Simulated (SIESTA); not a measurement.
The system is ZnS2.

```xyz
12
Lattice="5.9454 0.0000 0.0000 0.0000 5.9454 0.0000 0.0000 0.0000 5.9454" Properties=species:S:1:pos:R:3 pbc="T T T"
Zn    0.0000    0.0000    0.0000
Zn    0.0000    2.9727    2.9727
Zn    2.9727    0.0000    2.9727
Zn    2.9727    2.9727    0.0000
S     2.3767    2.3767    2.3767
S     3.5687    5.3494    0.5960
S     0.5960    3.5687    5.3494
S     5.3494    0.5960    3.5687
S     3.5687    3.5687    3.5687
S     2.3767    0.5960    5.3494
S     5.3494    2.3767    0.5960
S     0.5960    5.3494    2.3767
```

The cell comes from a database or a generator and needn't be the stable form of this composition.

```yaml
Program: SIESTA 5.4.2
Task: single point
Functional: PBEsol
Potentials_or_basis: PseudoDojo 0.4 standard (PBEsol files)
Basis: DZP (energy shift 0.003 Ry; two zetas on semicore shells)
Grid_cutoff: 800 Ry
Energy_shift: 0.003 Ry
k_mesh: 5 × 5 × 5
Occupations: fermi-dirac, width 0.05 eV
Spin: no spin polarisation
```

On this cell: pressure -2.0 GPa; largest force 0.614 eV/Å; band gap on the k mesh 1.50 eV, indirect (least direct gap 1.75 eV).

The same run follows on a disturbed copy (atoms moved at random, drawn with an rms of 0.05 Å):

```
Zn S
1.0
     5.94543    0.00000    0.00000
     0.00000    5.94543    0.00000
     0.00000    0.00000    5.94543
Zn S
4 8
Direct
  0.99955 0.99784 0.99615
  0.99707 0.49912 0.49589
  0.49257 0.99762 0.49846
  0.50155 0.49703 0.00142
  0.39566 0.39679 0.40015
  0.59754 0.90011 0.10280
  0.09745 0.60255 0.89954
  0.90039 0.09421 0.59773
  0.60484 0.59971 0.60503
  0.40449 0.10927 0.90083
  0.90695 0.40370 0.09986
  0.10155 0.90679 0.39511
```

Question: What does the disturbed cell give?

Answer: The energy moves by +7.9 meV/atom; pressure -1.7 GPa; largest force 1.366 eV/Å; band gap on the k mesh 1.44 eV, indirect (least direct gap 1.72 eV).

Forces in eV/Å, atoms in the order of the input:
```
Zn  -0.006  0.113  0.000
Zn   0.079  0.032  0.088
Zn   0.189  0.020  0.100
Zn   0.036  0.166  0.061
S    0.153  0.113  0.051
S    0.406 -0.255  0.182
S    0.858  0.637 -0.756
S   -0.740  0.860  0.654
S   -0.173  0.089 -0.152
S   -0.433 -0.081 -0.358
S   -0.923 -0.783  0.633
S    0.553 -0.917 -0.506
```

Stress tensor (GPa, compression positive):
```
-1.67 -0.25 -0.91
-0.25 -1.71 -0.02
-0.91 -0.02 -1.68
```

Caveats: short orbitals over semicore shells can move pressures by several GPa; the valence orbitals were made in a potential fitted to the semicore shell under them, which widens gaps by tenths of an eV or more; an odd mesh through Γ misses points on the zone boundary, where band edges often lie; the basis of atomic orbitals isn't converged, which shifts pressures, moduli and gaps.

Of two timed runs behind this (PBEsol single point; inputs of 12 atoms), the shorter took 99 s of wall time and the longer 1.8 min, on one thread of Intel Xeon 6975P-C (Granite Rapids). Launch command of the longer: `siesta ZnS2.fdf > ZnS2.out 2>&1`. The hosts were shared, so the times are rough.
